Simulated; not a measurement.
Two states of FeAgO2

```
Ag O Fe
1.0
     0.00000    1.76522   12.46816
    -1.52872   -0.88261   12.46816
     1.52872   -0.88261   12.46816
Ag O Fe
2 4 2
Direct
  0.00000 0.00000 0.00000
  0.50000 0.50000 0.50000
  0.05560 0.05560 0.05560
  0.55560 0.55560 0.55560
  0.44440 0.44440 0.44440
  0.94440 0.94440 0.94440
  0.25000 0.25000 0.25000
  0.75000 0.75000 0.75000
```

Method: PBE; PAW, plane waves to 420 eV, 7×7×7 Γ-centred mesh, methfessel-paxton occupations (width 0.0403 eV), atoms fixed.

State A: O3 up, O4 up, O5 up, O6 up, Fe7 up, Fe8 up (collinear spin). State B: O3 down, O4 up, O5 down, O6 up, Fe7 up, Fe8 down (collinear spin).

Problem. Compare the two self-consistent states.

Solution. State B is lower by 3.6 meV an atom at zero smearing. So small a gap isn't resolved on this mesh where a state is a metal.

```tsv
state	free energy (meV/atom)	largest moment in a small sphere (μB)	net moment (μB/cell)	gap on mesh (eV)	pressure (GPa)	largest force (eV/Å)
A	3.6	3.71	9.56	metal	1.4	0.01
B	0.0	3.77	0.00	0.03 (under the smearing)	1.8	0.02
```

Origin: a database entry at a rescaled volume. Caveats: semilocal functionals often miss the gap of such magnets; the k mesh is coarse if the cell is a metal.

Time and hardware: of two timed runs behind this (inputs of 8 atoms), the shorter needed 90 s of wall time and the longer 92 s, on one thread (processor not recorded). The program was a development build.
